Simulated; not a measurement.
CuNi (Cmmm); field of 1000 T on the spins.

```
Cu Ni
1.0
     1.28715   -2.06125    0.00000
     1.28715    2.06125    0.00000
     0.00000    0.00000    4.13315
Cu Ni
1 1
Direct
  0.50000 0.50000 0.50000
  0.00000 0.00000 0.00000
```

Geometry: a structure from the Materials Project; nothing is relaxed.

Settings: PBE, 13×13×7 k mesh, Fermi–Dirac smearing of 0.03 eV. LAPW is all-electron LAPW. Site moments are integrated in spheres about the atoms. Start moments (μB): Ni2 0.3.

Iteration by iteration:

| iteration | Harris–Foulkes energy less the last (meV) | density residual (eV) | M (μB) | ∫|m| (μB) |
| --- | --- | --- | --- | --- |
| 1 | -5580.959 | 2.1e+01 | 0.1452 | 0.1457 |
| 2 | -11980.269 | 1.1e+01 | 0.4402 | 0.4450 |
| 3 | -1105.015 | 4.3e-01 | 0.3729 | 0.4111 |
| 4 | -273.708 | 5.5e-01 | 0.3998 | 0.4391 |
| 5 | -2.273 | 4.2e-03 | 0.3335 | 0.3917 |
| 6 | -1.939 | 9.5e-03 | 0.3452 | 0.4008 |
| 7 | -0.433 | 2.1e-03 | 0.3264 | 0.3820 |
| 8 | 0.137 | 3.5e-04 | 0.3267 | 0.3823 |
| 9 | 0.033 | 2.9e-06 | 0.3215 | 0.3751 |
| 10 | 0.025 | 3.6e-06 | 0.3211 | 0.3742 |
| 11 | 0.012 | 2.1e-05 | 0.3208 | 0.3735 |
| 12 | -0.145 | 4.7e-04 | 0.3188 | 0.3708 |
| 13 | 0.006 | 1.7e-06 | 0.3199 | 0.3719 |
| 14 | 0.001 | 2.7e-08 | 0.3179 | 0.3685 |
| 15 | 0.000 | 8.1e-08 | 0.3176 | 0.3680 |
| 16 | 0.000 | 2.4e-09 | 0.3174 | 0.3676 |
| 17 | 0.000 | 3.3e-09 | 0.3173 | 0.3674 |
| 18 | 0.000 | 3.7e-10 | 0.3173 | 0.3674 |
| 19 | 0.000 | 6.6e-11 | 0.3173 | 0.3674 |
| 20 | 0.000 | 1.5e-12 | 0.3173 | 0.3674 |

Site moments (μB): Cu1 0.00, Ni2 0.33. Cell moment 0.32 μB.

The runs typed with the search for lower states off end where their start leads. These are results for the start and cell typed. The real compound can order otherwise, in a larger cell, or not at all, since semilocal functionals at zero temperature often overstate magnetism.

Cost: the run behind this (2 atoms in its input) took 82 s of wall time on one thread of Intel Xeon 6975P-C (Granite Rapids), with a peak memory of 0.97 GiB. Launch command: `dft run input.yaml --threads 1 --pin off --max-ram 3072MiB --backend cpu --events-out ev --progress --plain --runs-dir out`. The host was shared with other jobs. The program was a development build.
